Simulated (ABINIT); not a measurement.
Here is an ABINIT 10.8.3 (patched build) calculation.

File run.abi:

```
ndtset 7
scalecart1 3*0.9795861087
scalecart2 3*0.9864848297
scalecart3 3*0.9932883884
scalecart4 3*1.0000000000
scalecart5 3*1.0066227096
scalecart6 3*1.0131594038
scalecart7 3*1.0196128224

pp_dirpath "./"
pseudos "Bi.GGA_PBE-JTH.xml, Te.GGA_PBE-JTH.xml, S.GGA_PBE-JTH.xml"

acell 4.4422369912 4.4452023726 9.5577141352 Angstrom
rprim
     1.0000000000     0.0000000000     0.0000000000
     0.0007750728     0.9999996996     0.0000000000
     0.2010773526     0.1740207524     0.9639941265
ntypat 3
znucl 83 52 16
natom 5
typat 1 1 2 2 3
xred
     0.1358860000     0.1107450000     0.7246820000
     0.8641140000     0.8892550000     0.2753180000
     0.3227840000     0.3302480000     0.3521360000
     0.6772160000     0.6697520000     0.6478640000
     0.0000000000     0.0000000000     0.0000000000
chkprim 0
chksymtnons 0
tolsym 1.0e-6

ecut 22.0
pawecutdg 44.0
pawxcdev 0

kptopt 1
ngkpt 6 6 3
nshiftk 1
shiftk 0.0 0.0 0.0

ixc 11

nband 29
occopt 3
tsmear 0.05 eV

nstep 100
tolvrs 1.0e-9

iomode 3
prtwf 0
prtden 0
prteig 0
prtebands 0
enunit 1
```

Potentials or basis: JTH PAW PBE v2.0.

The run is started by

```console
$ mpirun --bind-to none -np 4 abinit run.abi > log 2>&1
```

Problem. Estimate the pressure derivative of the bulk modulus.

Solution. 4.7.

Problem. Estimate the equilibrium volume.

Solution. 36.33 Å³/atom.

Problem. Predict the bulk modulus at fixed shape and positions.

Solution. 44 GPa.

Energy against volume, from the lowest point:
| volume (Å³/atom) | energy (meV/atom) |
| --- | --- |
| 34.204 | 18.95 |
| 34.932 | 7.88 |
| 35.660 | 1.72 |
| 36.387 | 0.00 |
| 37.115 | 2.21 |
| 37.843 | 7.91 |
| 38.571 | 16.73 |

Caveat: pressures at fixed basis lie under the slope of the energies; the cell was scaled at fixed shape and fractional positions, which overstates the stiffness of a crystal with free parameters, most of all of layers and chains.

Time and hardware: the PBE equation of state behind this (5 atoms in its input) took 15 min on 4 MPI ranks of Arm Neoverse V2. The host was shared, so the time is rough.
